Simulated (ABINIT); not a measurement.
The system is TlBi2.

```
Bi Tl
1.0
     5.70866    0.00000    0.00000
    -2.85433    4.94385    0.00000
     0.00000    0.00000    3.39376
Bi Tl
2 1
Cartesian
  0.0000 3.2959 1.6969
  2.8543 1.6479 1.6969
  0.0000 0.0000 0.0000
```

The cell is a database's computed one.

Base run:

| Property | Result |
| --- | --- |
| Program | ABINIT 10.8.3 (patched build) |
| Functional | r2SCAN |
| Potentials or basis | SG15 NC PBE v1.2 |
| Cutoff | 707 eV |
| k mesh | 5 × 5 × 6 |
| Occupations | fermi-dirac, width 0.05 eV |
| Spin | no spin polarisation |

Its results: band gap on the k mesh none (metal or under the smearing width); pressure -1.3 GPa.

Q: The run is repeated on the same cell with these changes: potentials or basis from SG15 NC PBE v1.2 to JTH PAW PBE v2.0. What comes out?

A: Band gap on the k mesh none (metal or under the smearing width); pressure -0.4 GPa.

Caveats: spin-orbit coupling is left out, which moves the levels of the heavy elements; the potentials were made for another functional, which shifts forces and pressure (some runs); the PAW data sets were made with another functional, which shifts forces and pressure a little (some runs).

Of two timed runs behind this (r2SCAN single point; inputs of 3 atoms), the shorter took 36 s of wall time and the longer 59 s, on 4 MPI ranks of Intel Xeon 6975P-C (Granite Rapids). Launch command: `mpirun --bind-to none -np 4 abinit run.abi > log 2>&1`. The hosts were shared with other jobs, which can slow a run.
